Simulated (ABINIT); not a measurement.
Runs of ABINIT 10.8.3 (patched build) on Zn2SeS. The structure is trigonal, space group R3m (No. 160). The conventional cell has a = 3.907 Å, b = 3.907 Å, c = 19.151 Å, α = 90.00°, β = 90.00°, γ = 120.00°. Se (site symmetry 3m) is surrounded by 4 Zn at 2.42 to 2.45 Å. Around Zn (site symmetry 3m) lie 3 S at 2.37 Å and 1 Se at 2.45 Å. Zn (site symmetry 3m) is surrounded by 1 S at 2.33 Å and 3 Se at 2.42 Å. Around S (site symmetry 3m) lie 4 Zn at 2.33 to 2.37 Å. The cell comes from a database or a generator and needn't be the stable form of this composition.

```csv
task,level,potentials or basis,cell,gap on the mesh (eV),pressure (GPa),largest force (eV/Å)
single point,PBEsol,JTH PAW PBE v2.0,as given,1.36,-1.3,0.03
band structure,PBEsol,JTH PAW PBE v2.0,as given,1.36,-1.3,0.03
single point,PBEsol,JTH PAW PBE v2.0,"atoms moved at random, drawn with an rms of 0.05 Å",1.19,-0.9,0.72
band structure,LDA,JTH PAW LDA v2.0,as given,(a),-3.8,0.02
```

Alike in all rows: no spin polarisation; k mesh 8 × 8 × 8; cutoff (eV) 599; smearing fermi-dirac 0.05 eV.

Question: Fill in the values left out.

Answer: (a) 1.24.

Caveats: the PAW data sets were made with another functional, which shifts forces and pressure a little (some runs).

A k mesh can miss the band edges, and the runs leave out spin-orbit coupling on Se.

Wall time of the runs with 4 atoms in the input: LDA band structure, 3.4 min; PBEsol band structure, 3.8 min; PBEsol single point (2 runs), 3.3 to 16 min each. They ran on 4 MPI ranks of Arm Neoverse V2. Launch command: `mpirun --bind-to none -np 4 abinit run.abi > log 2>&1`. Each time covers all that its run computed. The hosts were shared with other jobs, which can slow a run.
